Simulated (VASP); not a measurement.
# LiC in VASP: one cell, several levels of theory

LiC, database structure, under +0.9 % equal strain in all directions is computed at one geometry. Runs: PBE, r2SCAN. The results are then set beside those of the unnamed code for the same cell.

Program: VASP 6.6.1. PAW datasets, plane waves. The values are computed, spin-unpolarised, and not measurements.

**1. The cell**

The cell comes from an earlier relaxation with r2SCAN in another program, then strained, with the atoms relaxed again.

It is orthorhombic, Immm (No. 71); conventional cell a = 3.644 Å, b = 4.867 Å, c = 5.408 Å, 11.99 Å³ an atom. Near Li stand 6 C at 2.22–2.39 Å; near C stand 1 C at 1.25 Å.

The structure in full:

```cif
data_structure
_symmetry_space_group_name_H-M 'Immm'
_symmetry_Int_Tables_number 71
_cell_length_a 3.6444
_cell_length_b 4.8668
_cell_length_c 5.4076
_cell_angle_alpha 90.000
_cell_angle_beta 90.000
_cell_angle_gamma 90.000
_cell_volume 95.91
loop_
_atom_site_label
_atom_site_type_symbol
_atom_site_symmetry_multiplicity
_atom_site_Wyckoff_symbol
_atom_site_fract_x
_atom_site_fract_y
_atom_site_fract_z
_atom_site_occupancy
Li1 Li 4 j 0.50000 0.00000 0.73834 1
C1 C 4 g 0.50000 0.37151 0.50000 1
```

**2. Single point with PBE**

INCAR

```
ENCUT = 520.000000
SIGMA = 0.020000
EDIFF = 1.00e-07
GGA = PE
PREC = Accurate
IBRION = -1
ISIF = 2
ISMEAR = -1
NBANDS = 15
NELM = 120
NSW = 0
LASPH = .TRUE.
LCHARG = .FALSE.
LWAVE = .FALSE.
LREAL = .FALSE.
```

KPOINTS

```
KPOINTS created by Atomic Simulation Environment
0
Gamma
8 8 8
0 0 0
```

KPOINTS_OPT

```
special points
9
Reciprocal
0.0000000000 0.0000000000 0.0000000000 1
0.5000000000 0.5000000000 -0.5000000000 1
0.3635488974 0.6364511026 -0.3635488974 1
-0.3635488974 0.3635488974 0.3635488974 1
0.4524986438 -0.4524986438 0.4524986438 1
0.5475013562 0.4524986438 -0.4524986438 1
0.0000000000 0.5000000000 0.0000000000 1
0.2500000000 0.2500000000 0.2500000000 1
0.5000000000 0.0000000000 0.0000000000 1
```

POSCAR

```
Li C
 1.0000000000000000
    -1.8221912862000000    2.4334003389999999    2.7037872085000001
     1.8221912862000000   -2.4334003389999999    2.7037872085000001
     1.8221912862000000    2.4334003389999999   -2.7037872085000001
 Li  C
   2   2
Cartesian
 -0.0000000000000001  2.4334003390000003  1.2888179139041509
  1.8221912861999998  0.0000000000000002  1.4149692945958490
 -0.0000000000000001  4.2414471705562047  0.0000000000000001
  0.0000000000000000  0.6253535074437955  0.0000000000000000
```

The run uses the recommended PBE PAW datasets (14 valence electrons a neutral cell).

Launch:

```
> mpirun -np 1 vasp_std
```

Printed to the terminal (iteration lines stand in OSZICAR):

```text
POSCAR found type information on POSCAR LiC
 POSCAR found :  2 types and       4 ions
 LDA part: xc-table for (Slater+PW92), standard interpolation
 POSCAR, INCAR and KPOINTS ok, starting setup
 FFT: planning ... GRIDC
 FFT: planning ... GRID_SOFT
 FFT: planning ... GRID
 WAVECAR not read
 entering main loop
 Start KPOINTS_OPT (optional k-point list driver)
k-point batch [1-9\9]
```

OSZICAR:

```text
N       E                     dE             d eps       ncg     rms          rms(c)
DAV:   1     0.430321967577E+02    0.43032E+02   -0.58369E+03  2850   0.907E+02
DAV:   2    -0.169673793692E+02   -0.60000E+02   -0.56706E+02  3721   0.200E+02
DAV:   3    -0.247481903542E+02   -0.77808E+01   -0.77219E+01  5492   0.460E+01
DAV:   4    -0.248669027220E+02   -0.11871E+00   -0.11870E+00  3406   0.837E+00
DAV:   5    -0.248688850078E+02   -0.19823E-02   -0.19822E-02  4262   0.844E-01    0.804E+00
DAV:   6    -0.224534995864E+02    0.24154E+01   -0.26864E+00  3361   0.954E+00    0.359E+00
DAV:   7    -0.222458410102E+02    0.20766E+00   -0.98817E-01  3802   0.585E+00    0.171E+00
DAV:   8    -0.222669784405E+02   -0.21137E-01   -0.12198E-01  3435   0.208E+00    0.435E-01
DAV:   9    -0.222595220257E+02    0.74564E-02   -0.18249E-02  3641   0.786E-01    0.146E-01
DAV:  10    -0.222605051046E+02   -0.98308E-03   -0.18878E-03  3559   0.266E-01    0.378E-02
DAV:  11    -0.222605897489E+02   -0.84644E-04   -0.43859E-04  3649   0.122E-01    0.215E-02
DAV:  12    -0.222605927779E+02   -0.30290E-05   -0.20513E-05  3871   0.328E-02    0.978E-03
DAV:  13    -0.222605950584E+02   -0.22804E-05   -0.83302E-06  3389   0.175E-02    0.135E-03
DAV:  14    -0.222605951218E+02   -0.63380E-07   -0.36355E-07  3811   0.439E-03
   1 F= -.22260595E+02 E0= -.22260595E+02  d E =-.268369E-14
       N       E                     dE             ncg
DAV:   1     0.586755374990E+03   -0.54682E+04      270
DAV:   2     0.648392241508E+02   -0.52192E+03      361
DAV:   3    -0.709276495318E+01   -0.71932E+02      533
DAV:   4    -0.792419333134E+01   -0.83143E+00      305
DAV:   5    -0.793864680934E+01   -0.14453E-01      386
DAV:   6    -0.793879865295E+01   -0.15184E-03      333
DAV:   7    -0.793880343706E+01   -0.47841E-05      393
DAV:   8    -0.793880359405E+01   -0.15698E-06      317
DAV:   9    -0.793880359900E+01   -0.49515E-08      310
```

The lines after F= are the extra pass for the points of KPOINTS_OPT, at fixed density; their E is not a total energy.

Parts of OUTCAR:

```text
k-points           NKPTS =     95   k-points in BZ     NKDIM =     95   number of bands    NBANDS=     15

   NELECT =      14.0000    total number of electrons

   dimension x,y,z NGX =    30 NGY =   30 NGZ =   30
   dimension x,y,z NGXF=    60 NGYF=   60 NGZF=   60

  energy-cutoff  :      520.00
  volume of cell :       47.96
      direct lattice vectors                 reciprocal lattice vectors
    -1.822191286  2.433400339  2.703787209     0.000000000  0.205473794  0.184925795
     1.822191286 -2.433400339  2.703787209     0.274394902  0.000000000  0.184925795
     1.822191286  2.433400339 -2.703787209     0.274394902  0.205473794  0.000000000

 k-points in reciprocal lattice and weights: KPOINTS created by Atomic Simulation Env
   0.00000000  0.00000000  0.00000000       0.002
   0.12500000  0.00000000  0.00000000       0.008
   0.25000000  0.00000000  0.00000000       0.008
   0.37500000  0.00000000  0.00000000       0.008
   0.50000000  0.00000000  0.00000000       0.004
   0.00000000  0.12500000  0.00000000       0.008
   0.12500000  0.12500000  0.00000000       0.016
   0.25000000  0.12500000  0.00000000       0.016
[... 87 more k-points ...]

 E-fermi :   0.3553

 k-point     1 :       0.0000    0.0000    0.0000
  band No.  band energies     occupation
      1     -43.5400      2.00000
      2     -43.4991      2.00000
      3     -12.4142      2.00000
      4      -2.4235      2.00000
      5      -2.0317      2.00000
      6      -0.6295      2.00000
      7      -0.5215      2.00000
      8       3.1575      0.00000
      9       6.2973      0.00000
     10       7.4562      0.00000
     11       9.4185      0.00000
     12      10.0302      0.00000
     13      12.1822      0.00000
     14      12.4910      0.00000
     15      13.8943      0.00000

 k-point     2 :       0.1250    0.0000    0.0000
  band No.  band energies     occupation
      1     -43.5385      2.00000
      2     -43.5004      2.00000
      3     -12.3910      2.00000
      4      -2.9325      2.00000
      5      -1.6370      2.00000
      6      -0.7048      2.00000
      7      -0.5759      2.00000
      8       3.5030      0.00000
      9       6.2727      0.00000
     10       7.5741      0.00000
     11       9.1691      0.00000
     12      10.1227      0.00000
     13      12.0947      0.00000
     14      12.9456      0.00000
     15      13.2477      0.00000

 k-point     3 :       0.2500    0.0000    0.0000
  band No.  band energies     occupation
      1     -43.5343      2.00000
      2     -43.5043      2.00000
      3     -12.3336      2.00000
      4      -3.5799      2.00000
      5      -1.2756      2.00000
      6      -0.8024      2.00000
      7      -0.7010      2.00000
      8       4.2777      0.00000
      9       6.1711      0.00000
     10       7.8909      0.00000
     11       8.7054      0.00000
     12      10.6049      0.00000
     13      11.2443      0.00000
     14      13.2993      0.00000
     15      13.9270      0.00000

 k-point     4 :       0.3750    0.0000    0.0000
  band No.  band energies     occupation
      1     -43.5285      2.00000
      2     -43.5098      2.00000
      3     -12.2738      2.00000
      4      -4.0572      2.00000
      5      -1.1725      2.00000
      6      -0.8184      2.00000
      7      -0.7404      2.00000
      8       4.9957      0.00000
      9       6.0363      0.00000
     10       8.2025      0.00000
     11       8.3964      0.00000
     12      10.7287      0.00000
     13      11.4822      0.00000
     14      12.7733      0.00000
     15      14.5705      0.00000

 k-point     5 :       0.5000    0.0000    0.0000
  band No.  band energies     occupation
      1     -43.5246      2.00000
      2     -43.5136      2.00000
      3     -12.2483      2.00000
      4      -4.2319      2.00000
      5      -1.1776      2.00000
      6      -0.8650      2.00000
      7      -0.6746      2.00000
      8       5.2786      0.00000
      9       5.9759      0.00000
     10       8.1877      0.00000
     11       8.4088      0.00000
     12      10.8688      0.00000
     13      12.0595      0.00000
     14      12.0745      0.00000
     15      14.4775      0.00000

[... the tables of k-points 6 to 95 left out ...]

  Total       -0.1631454      0.4726860     -0.2603262     -0.0000000      0.0000000      0.0000000
  in kB       -5.4506147     15.7922237     -8.6973812     -0.0000000      0.0000000      0.0000000
  external PRESSURE =       0.5480760 kB  Pullay stress =       0.0000000 kB

 POSITION                                       TOTAL-FORCE (eV/Angst)
 -----------------------------------------------------------------------------------
      0.00000      2.43340      1.28882        -0.000000     -0.000000     -0.023656
      1.82219      0.00000      1.41497         0.000000     -0.000000      0.023656
      0.00000      4.24145      0.00000        -0.000000     -0.771839      0.000000
      0.00000      0.62535      0.00000         0.000000      0.771839      0.000000
 -----------------------------------------------------------------------------------
    total drift:                               -0.000000     -0.000000      0.000000

  FREE ENERGIE OF THE ION-ELECTRON SYSTEM (eV)
  ---------------------------------------------------
  free  energy   TOTEN  =       -22.2605951218 eV

  energy  without entropy=      -22.2605951218  energy(sigma->0) =      -22.26059512
```

Hardware: 1 MPI rank of Intel Xeon Platinum 8488C, shared host.

The levels at the points of KPOINTS_OPT are read from vasprun.xml.

Levels at the named points, in eV from the top of band v (v: the last filled band by count, c: the next):

```csv
point,v−1,v,c,c+1
Γ,-0.41,-0.30,3.37,6.51
X,-1.12,-0.81,7.13,7.70
F_2,-1.85,-0.63,6.14,6.86
Σ_0,-1.85,-0.63,6.14,6.86
Y_0,-1.10,-0.74,7.13,7.60
U_0,-1.10,-0.74,7.13,7.60
R,-0.89,-0.80,3.59,7.35
```

The PBE gap is 3.37 eV and indirect (W to Γ), with 3.68 eV as the least direct one. Pressure: 0.05 GPa, and the largest force is 0.772 eV/Å, on atom 3 (C).

**3. r2SCAN at this geometry**

INCAR

```
ENCUT = 520.000000
SIGMA = 0.010000
EDIFF = 1.00e-07
ALGO = Normal
METAGGA = R2SCAN
PREC = Accurate
IBRION = -1
ISIF = 2
ISMEAR = 0
NBANDS = 15
NELM = 120
NSW = 0
LASPH = .TRUE.
LCHARG = .FALSE.
LWAVE = .FALSE.
LREAL = .FALSE.
```

KPOINTS is that of step 2.

KPOINTS_OPT is that of step 2.

POSCAR is that of step 2.

Launch:

```
> mpirun -np 1 vasp_std
```

Standard output, without the iteration lines:

```text
POSCAR found type information on POSCAR LiC
 POSCAR found :  2 types and       4 ions
 -----------------------------------------------------------------------------
|                                                                             |
|                                                                             |
|     You enforced a specific xc type in the INCAR file but a different       |
|     I HOPE YOU KNOW WHAT YOU ARE DOING!                                     |
|                                                                             |
 -----------------------------------------------------------------------------

 LDA part: xc-table for (None), standard interpolation
 POSCAR, INCAR and KPOINTS ok, starting setup
 FFT: planning ... GRIDC
 FFT: planning ... GRID_SOFT
 FFT: planning ... GRID
 WAVECAR not read
 entering main loop
 Start KPOINTS_OPT (optional k-point list driver)
k-point batch [1-9\9]
```

OSZICAR:

```text
N       E                     dE             d eps       ncg     rms          rms(c)
DAV:   1     0.403507765022E+02    0.40351E+02   -0.60024E+03  2850   0.934E+02
DAV:   2    -0.211673587086E+02   -0.61518E+02   -0.58121E+02  3734   0.207E+02
DAV:   3    -0.294812002645E+02   -0.83138E+01   -0.82449E+01  5578   0.478E+01
DAV:   4    -0.296084894639E+02   -0.12729E+00   -0.12727E+00  3405   0.902E+00
DAV:   5    -0.296105145452E+02   -0.20251E-02   -0.20250E-02  4307   0.897E-01    0.746E+00
DAV:   6    -0.251929925375E+02    0.44175E+01   -0.23166E+00  3480   0.981E+00    0.398E+00
DAV:   7    -0.250324664505E+02    0.16053E+00   -0.11719E+00  3851   0.634E+00    0.179E+00
DAV:   8    -0.250541792110E+02   -0.21713E-01   -0.10142E-01  3414   0.212E+00    0.411E-01
DAV:   9    -0.250486585154E+02    0.55207E-02   -0.16540E-02  3781   0.863E-01    0.108E-01
DAV:  10    -0.250489036381E+02   -0.24512E-03   -0.18794E-03  3809   0.298E-01    0.696E-02
DAV:  11    -0.250489244684E+02   -0.20830E-04   -0.39645E-04  3724   0.182E-01    0.823E-03
DAV:  12    -0.250489204379E+02    0.40305E-05   -0.20271E-05  3984   0.414E-02    0.558E-03
DAV:  13    -0.250489158936E+02    0.45443E-05   -0.11327E-05  3760   0.383E-02    0.251E-03
DAV:  14    -0.250489149753E+02    0.91824E-06   -0.41459E-07  3943   0.703E-03    0.184E-03
DAV:  15    -0.250489092418E+02    0.57335E-05   -0.41146E-06  3578   0.200E-02    0.622E-04
DAV:  16    -0.250489085707E+02    0.67117E-06   -0.10101E-07  3123   0.365E-03    0.484E-04
DAV:  17    -0.250489084399E+02    0.13078E-06   -0.28445E-08  2321   0.189E-03    0.543E-05
DAV:  18    -0.250489084612E+02   -0.21307E-07   -0.15898E-09  2034   0.376E-04
   1 F= -.25048908E+02 E0= -.25048908E+02  d E =-.747759-152
       N       E                     dE             ncg
DAV:   1     0.514479511421E+03   -0.55405E+04      270
DAV:   2    -0.342144467773E+02   -0.54869E+03      361
DAV:   3    -0.110312158399E+03   -0.76098E+02      526
DAV:   4    -0.111188357264E+03   -0.87620E+00      312
DAV:   5    -0.111201102964E+03   -0.12746E-01      370
DAV:   6    -0.111201361667E+03   -0.25870E-03      340
DAV:   7    -0.111201371709E+03   -0.10042E-04      386
DAV:   8    -0.111201371890E+03   -0.18067E-06      325
DAV:   9    -0.111201371895E+03   -0.54206E-08      303
```

Parts of OUTCAR:

```text
k-points           NKPTS =     95   k-points in BZ     NKDIM =     95   number of bands    NBANDS=     15

   NELECT =      14.0000    total number of electrons

   dimension x,y,z NGX =    30 NGY =   30 NGZ =   30
   dimension x,y,z NGXF=    60 NGYF=   60 NGZF=   60

  energy-cutoff  :      520.00
  volume of cell :       47.96
      direct lattice vectors                 reciprocal lattice vectors
    -1.822191286  2.433400339  2.703787209     0.000000000  0.205473794  0.184925795
     1.822191286 -2.433400339  2.703787209     0.274394902  0.000000000  0.184925795
     1.822191286  2.433400339 -2.703787209     0.274394902  0.205473794  0.000000000

 k-points in reciprocal lattice and weights: KPOINTS created by Atomic Simulation Env
   0.00000000  0.00000000  0.00000000       0.002
   0.12500000  0.00000000  0.00000000       0.008
   0.25000000  0.00000000  0.00000000       0.008
   0.37500000  0.00000000  0.00000000       0.008
   0.50000000  0.00000000  0.00000000       0.004
   0.00000000  0.12500000  0.00000000       0.008
   0.12500000  0.12500000  0.00000000       0.016
   0.25000000  0.12500000  0.00000000       0.016
[... 87 more k-points ...]

 E-fermi :  -0.3314

 k-point     1 :       0.0000    0.0000    0.0000
  band No.  band energies     occupation
      1     -45.2431      2.00000
      2     -45.2037      2.00000
      3     -13.4309      2.00000
      4      -2.9569      2.00000
      5      -2.3124      2.00000
      6      -0.8477      2.00000
      7      -0.7341      2.00000
      8       3.2903      0.00000
      9       6.4913      0.00000
     10       7.9899      0.00000
     11       9.8505      0.00000
     12      10.6888      0.00000
     13      12.8607      0.00000
     14      13.1553      0.00000
     15      14.6444      0.00000

 k-point     2 :       0.1250    0.0000    0.0000
  band No.  band energies     occupation
      1     -45.2417      2.00000
      2     -45.2049      2.00000
      3     -13.4077      2.00000
      4      -3.4143      2.00000
      5      -1.9647      2.00000
      6      -0.9287      2.00000
      7      -0.7903      2.00000
      8       3.6474      0.00000
      9       6.4673      0.00000
     10       8.1227      0.00000
     11       9.5802      0.00000
     12      10.7814      0.00000
     13      12.7602      0.00000
     14      13.6622      0.00000
     15      13.8790      0.00000

 k-point     3 :       0.2500    0.0000    0.0000
  band No.  band energies     occupation
      1     -45.2376      2.00000
      2     -45.2086      2.00000
      3     -13.3504      2.00000
      4      -4.0642      2.00000
      5      -1.5852      2.00000
      6      -1.0473      2.00000
      7      -0.9197      2.00000
      8       4.4544      0.00000
      9       6.3683      0.00000
     10       8.4756      0.00000
     11       9.0807      0.00000
     12      11.2881      0.00000
     13      11.8102      0.00000
     14      14.0104      0.00000
     15      14.7828      0.00000

 k-point     4 :       0.3750    0.0000    0.0000
  band No.  band energies     occupation
      1     -45.2320      2.00000
      2     -45.2139      2.00000
      3     -13.2909      2.00000
      4      -4.5499      2.00000
      5      -1.4479      2.00000
      6      -1.0415      2.00000
      7      -1.0187      2.00000
      8       5.2098      0.00000
      9       6.2353      0.00000
     10       8.6638      0.00000
     11       8.8919      0.00000
     12      11.3143      0.00000
     13      12.2297      0.00000
     14      13.4726      0.00000
     15      15.5891      0.00000

 k-point     5 :       0.5000    0.0000    0.0000
  band No.  band energies     occupation
      1     -45.2283      2.00000
      2     -45.2175      2.00000
      3     -13.2656      2.00000
      4      -4.7280      2.00000
      5      -1.4453      2.00000
      6      -1.0899      2.00000
      7      -0.9604      2.00000
      8       5.5098      0.00000
      9       6.1753      0.00000
     10       8.5483      0.00000
     11       8.9853      0.00000
     12      11.5675      0.00000
     13      12.6472      0.00000
     14      12.8773      0.00000
     15      15.4995      0.00000

[... the tables of k-points 6 to 95 left out ...]

  Total       -0.3777632     -0.3930538     -0.4321664     -0.0000000      0.0000000      0.0000000
  in kB      -12.6208967    -13.1317491    -14.4384824     -0.0000000      0.0000000      0.0000000
  external PRESSURE =     -13.3970427 kB  Pullay stress =       0.0000000 kB

 POSITION                                       TOTAL-FORCE (eV/Angst)
 -----------------------------------------------------------------------------------
      0.00000      2.43340      1.28882        -0.000000     -0.000000      0.041033
      1.82219      0.00000      1.41497        -0.000000     -0.000000     -0.041033
      0.00000      4.24145      0.00000         0.000000     -0.182095     -0.000000
      0.00000      0.62535      0.00000         0.000000      0.182095      0.000000
 -----------------------------------------------------------------------------------
    total drift:                               -0.000000     -0.000000      0.000000

  FREE ENERGIE OF THE ION-ELECTRON SYSTEM (eV)
  ---------------------------------------------------
  free  energy   TOTEN  =       -25.0489084612 eV

  energy  without entropy=      -25.0489084612  energy(sigma->0) =      -25.04890846
```

Hardware: 1 MPI rank of Intel Xeon Platinum 8488C, shared host.

The levels at the points of KPOINTS_OPT are read from vasprun.xml.

Band energies at the special points (eV, zero at the top of v, the last band that the electrons fill by count):

```csv
point,v−1,v,c,c+1
Γ,-0.33,-0.22,3.81,7.01
X,-1.06,-0.81,7.69,8.32
F_2,-1.80,-0.63,6.63,7.43
Σ_0,-1.80,-0.63,6.63,7.43
Y_0,-1.04,-0.74,7.68,8.22
U_0,-1.04,-0.74,7.68,8.22
R,-0.82,-0.79,4.00,7.92
```

The r2SCAN gap is 3.81 eV and indirect (W to Γ), with 4.02 eV as the least direct one. Pressure: -1.34 GPa, and the largest force is 0.182 eV/Å, on atom 3 (C).

**4. What came out**

| level | gap (eV) | pressure (GPa) | largest force (eV/Å) | unnamed code: gap (eV) | unnamed code: pressure (GPa) | unnamed code: force (eV/Å) |
| --- | --- | --- | --- | --- | --- | --- |
| PBE | 3.37 | 0.05 | 0.772 | 3.38 | -0.05 | 0.649 |
| r2SCAN | 3.81 | -1.34 | 0.182 | 3.81 | -1.19 | 0.001 |

The gap spans 3.37 eV (PBE) to 3.81 eV (r2SCAN). The pressure is highest with PBE (0.1 GPa) and lowest with r2SCAN (-1.3 GPa), which orders the cells that they would relax to. Forces up to 0.77 eV/Å (PBE) show atoms off their equilibrium places at that level; the least is 0.182 eV/Å (r2SCAN). The two programs agree on the gap within 0.01 eV, far less than the spread between functionals. Datasets and cutoffs are each program's own.

Wall-clock times with 4 atoms in the input: PBE single point, 56 s; r2SCAN single point, 4.4 min. They ran on one MPI rank of Intel Xeon Platinum 8488C. Each time covers all that its run computed. The machines were shared with other jobs, which can slow a run.
